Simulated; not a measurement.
SrAs2Ru2:

```
Ru Sr As
1.0
    -2.08740    2.08740    5.70048
     2.08740   -2.08740    5.70048
     2.08740    2.08740   -5.70048
Ru Sr As
2 1 2
Direct
  0.75000 0.25000 0.50000
  0.25000 0.75000 0.50000
  0.00000 0.00000 0.00000
  0.35678 0.35678 0.00000
  0.64322 0.64322 0.00000
```

The cell is a database's computed one.

| Property | Result |
| --- | --- |
| Program | unnamed code |
| Task | relaxation of cell and atoms |
| Functional | PBEsol |
| Dispersion | D3(BJ) |
| Potentials or basis | built-in PAW |
| Cutoff | 420 eV (not typed: the program's choice for these potentials) |
| k mesh | 9 × 9 × 9 |
| Occupations | fermi-dirac, width 0.05 eV |
| Spin | no spin polarisation |

At the start: volume 19.87 Å³/atom.

Question: Where does the relaxation end?

Answer: It ends after 7 steps and the volume is 18.00 Å³/atom (-9.4 %); space group I4/mmm (No. 139, to 0.05 Å).

Step by step:
```
step  energy change (eV)  largest force (eV/Å)  volume (Å³)
   1              0.0000                0.0612        99.35
   2             -0.1528                0.2274        89.55
   3             -0.1989                0.0505        90.95
   4             -0.2115                0.0509        89.97
   5             -0.2122                0.0033        90.09
   6             -0.2122                0.0004        90.02
   7             -0.2107                0.0003        90.02
```

Final structure:
```yaml
crystal:
  lattice:
    - [-2.07358, 2.07358, 5.23431]
    - [2.07358, -2.07358, 5.23431]
    - [2.07358, 2.07358, -5.23431]
  atoms:
    - { symbol: Ru, position: [0.75000, 0.25000, 0.50000] }
    - { symbol: Ru, position: [0.25000, 0.75000, 0.50000] }
    - { symbol: Sr, position: [0.00000, 0.00000, 0.00000] }
    - { symbol: As, position: [0.36534, 0.36534, 0.00000] }
    - { symbol: As, position: [0.63466, 0.63466, 0.00000] }
```

Caveat: the plane-wave basis is chosen anew once the cell has moved, so the energies of steps on either side of that aren't comparable; the PAW data sets come from PBE, with cores solved anew for the run's functional, which leaves a small shift of forces and pressure.

Timing: the PBEsol+D3(BJ) cell relaxation behind this (5 atoms in its input) took 50 s (wall time) on 2 threads of Intel Xeon Platinum 8259CL (Skylake/Cascade Lake), with a peak memory of 0.63 GiB. Command: `dft run input.yaml --threads 2 --pin off --max-ram 5632MiB --backend cpu --events-out ev --progress --plain --runs-dir out`. The host was shared, so the time is rough. The program was a development build.
